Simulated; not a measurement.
# ZrOs: course of a relaxation

Theory: DFT PBEsol, scalar-relativistic, plane waves, PAW. Run with 420 eV cutoff, 14×14×14 k-mesh, Gaussian smearing of 0.10 eV, no spin polarisation.

What was changed: relaxed at 8 GPa.

Spin–orbit coupling is left out, which can shift energies with elements as heavy as these.

Other phases may be more stable at this pressure.

Command:

```bash
dft run input.yaml --threads 1 --pin off --max-ram 2560MiB --backend cpu --events-out ev --progress --plain --runs-dir out
```

Input:

```yaml
crystal:
  lattice:
    - [3.2113610822, 0.0, 0.0]
    - [0.0, 3.2113610822, 0.0]
    - [0.0, 0.0, 3.2113610822]
  atoms:
    - { symbol: Zr, position: [0.5, 0.5, 0.5] }
    - { symbol: Os, position: [0.0, 0.0, 0.0] }
basis:
  ecutwfc: 420
kpoints:
  mp_grid: { grid: [14, 14, 14] }
hamiltonian:
  xc: pbesol
scf:
  occupations: { method: gaussian, width: 0.1 }
output:
  forces: true
  stress: true
  eigenvalues: true
relax:
  adjacent_minimum: "off"
  f_tol: 0.008
  max_steps: 50
  cell: { stress_tol: 0.08, p_target: 8.0 }
```

F is the free energy. Steps run on the plane waves of an earlier cell, but the last one, and at times one on the way, on a freshly chosen basis, so a repeated geometry can differ a little in energy. The relaxation lowers the enthalpy F + PV at the target pressure, so F itself can rise.

Steps:

| step | F − F(1) (eV) | largest force component (eV/Å) | V (Å³/atom) | P (GPa) |
| --- | --- | --- | --- | --- |
| 1 | 0.0000 | 0.000 | 16.559 | 8.11 |
| 2 | -0.0028 | 0.000 | 16.587 | 7.67 |
| 3 | -0.0007 | 0.000 | 16.566 | 8.00 |
| 4 | -0.0007 | 0.000 | 16.566 | 8.00 |

Relaxed structure:

```cif
data_structure
_symmetry_space_group_name_H-M 'P 1'
_symmetry_Int_Tables_number 1
_cell_length_a 3.2118
_cell_length_b 3.2118
_cell_length_c 3.2118
_cell_angle_alpha 90.000
_cell_angle_beta 90.000
_cell_angle_gamma 90.000
_cell_volume 33.13
loop_
_atom_site_label
_atom_site_type_symbol
_atom_site_fract_x
_atom_site_fract_y
_atom_site_fract_z
_atom_site_occupancy
Zr1 Zr 0.50000 0.50000 0.50000 1
Os1 Os 0.00000 0.00000 0.00000 1
```

It takes space group Pm-3m (No. 221, cubic). Conventional cell: a = 3.212 Å, b = 3.212 Å, c = 3.212 Å, α = 90.00°, β = 90.00°, γ = 90.00°. Zr (site symmetry m-3m) has 8 Os at 2.78 Å as nearest neighbours. Os (site symmetry m-3m) is surrounded by 8 Zr at 2.78 Å.

The run converged. The run took 15 s on 1 thread of Arm Neoverse V2, on a shared host, peak memory 0.33 GiB.